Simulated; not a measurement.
The system is CSO.

```
S O C
1.0
     2.60072   -3.62786    0.00000
     2.60072    3.62786    0.00000
    -0.93099    0.00000    4.14162
S O C
1 1 1
Direct
  0.31168 0.31168 0.99850
  0.78374 0.78374 0.43643
  0.58039 0.58039 0.24835
```

The cell comes from a database or a generator and needn't be the stable form of this composition.

Base run:

| Item | Value |
| --- | --- |
| Program | unnamed code |
| Functional | PBEsol |
| Potentials or basis | built-in PAW |
| Cutoff | 420 eV |
| Density cutoff | 1680 eV |
| k mesh | 7 × 7 × 7 |
| Occupations | fermi-dirac, width 0.05 eV |
| Spin | no spin polarisation |

Its results: band gap on the k mesh 4.90 eV, indirect (least direct gap 4.98 eV); pressure -0.6 GPa; largest force 1.078 eV/Å.

Task: After a change of settings the same cell gave: band gap on the k mesh 5.37 eV, indirect (least direct gap 5.45 eV); pressure -1.7 GPa; largest force 1.654 eV/Å. Which change was it?
A. k mesh from 7 × 7 × 7 to 6 × 6 × 6; occupations from fermi-dirac, width 0.05 eV to fixed; potential files from those of the base run to others of the same set
B. functional from PBEsol to LDA
C. functional from PBEsol to r2SCAN; cutoff from 420 eV to 500 eV; density cutoff from 1680 eV to 2000 eV

Result: C.

r2SCAN gives the wider gap, since meta-GGAs in the generalised Kohn-Sham scheme recover part of the derivative discontinuity.

Caveats: the PAW data sets come from PBE, with cores solved anew for the run's functional, which leaves a small shift of forces and pressure; forces of over 1 eV/Å show positions far from the minimum, so gaps and moduli don't describe the material at rest.

Not every run made on this cell is shown here.

Wall time of the runs with 3 atoms in the input: PBEsol band structure (2 runs), 2.8 to 12 s each on 2 threads; r2SCAN band structure, 11 s on 2 threads; LDA band structure, 15 s on one thread. They ran on various AMD EPYC, Arm Neoverse and Intel Xeon processors. The times give a sense of scale, and aren't a controlled comparison. The hosts were shared, so the times are rough. The program was a development build.
